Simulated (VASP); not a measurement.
BaO2: band structure with PBEsol

The system is BaO2.

```xyz
3
Lattice="4.3259 0.0000 0.0000 0.9851 4.2123 0.0000 -2.6555 -2.1061 2.6881" Properties=species:S:1:pos:R:3 pbc="T T T"
Ba    4.3085    0.0451    0.0085
O     3.1788    2.5223    0.0244
O     2.0298    1.6324    0.0173
```

The cell isn't the ideal one: atoms moved at random, drawn with an rms of 0.15 Å.

```yaml
Program: VASP 6.6.1
Task: band structure
Functional: PBEsol
Potentials_or_basis: VASP PAW PBE potentials, release 64 (Ba_sv_GW, O_GW)
Cutoff: 600 eV
k_mesh: 8 × 8 × 10
Occupations: gaussian, width 0.01 eV
Spin: no spin polarisation
Further_INCAR_settings: ALGO = Normal; EDIFF = 1.00e-07; NBANDS = 18; ISYM = 0
```

```json
{"Band gap along the path": "2.01 eV, direct"}
```

Levels at the corners of the path, in eV from the Fermi level:
```csv
point,band 8,band 9,band 10,band 11,band 12,band 13,band 14,band 15
Γ,-3.93,-3.93,-1.31,-1.30,3.06,4.32,5.30,6.99
X,-3.54,-3.53,-2.43,-0.38,4.96,6.10,6.36,7.48
Y,-4.42,-3.64,-1.73,-0.33,4.80,5.76,6.22,7.17
S,-4.82,-4.71,-0.45,-0.35,4.16,4.53,5.44,7.37
Γ,-3.93,-3.93,-1.31,-1.30,3.06,4.32,5.30,6.93
Z,-3.88,-3.87,-0.14,-0.13,1.87,4.43,5.66,7.76
S1,-4.82,-4.71,-0.45,-0.35,4.16,4.53,5.44,7.37
N,-5.14,-5.00,-0.64,-0.53,3.13,4.77,5.84,7.01
P,-3.60,-3.60,-1.37,-1.37,3.60,6.18,6.20,6.39
Y1,-4.42,-3.64,-1.73,-0.33,4.81,5.75,6.20,7.18
Z,-3.88,-3.87,-0.14,-0.13,1.87,4.43,5.66,7.76
X,-3.54,-3.53,-2.43,-0.38,4.96,6.10,6.36,7.48
P,-3.60,-3.60,-1.37,-1.37,3.60,6.18,6.20,6.39
```

Wall time 8.7 min on 1 thread of Intel(R) Xeon(R) Platinum 8488C (Sapphire Rapids), on a shared host, peak memory 0.21 GiB.

Caveat: the log is that of the step along the path at fixed density, whose energy, stress, charges and moments have no meaning; spin-orbit coupling is left out, which moves the levels of the heavy elements.
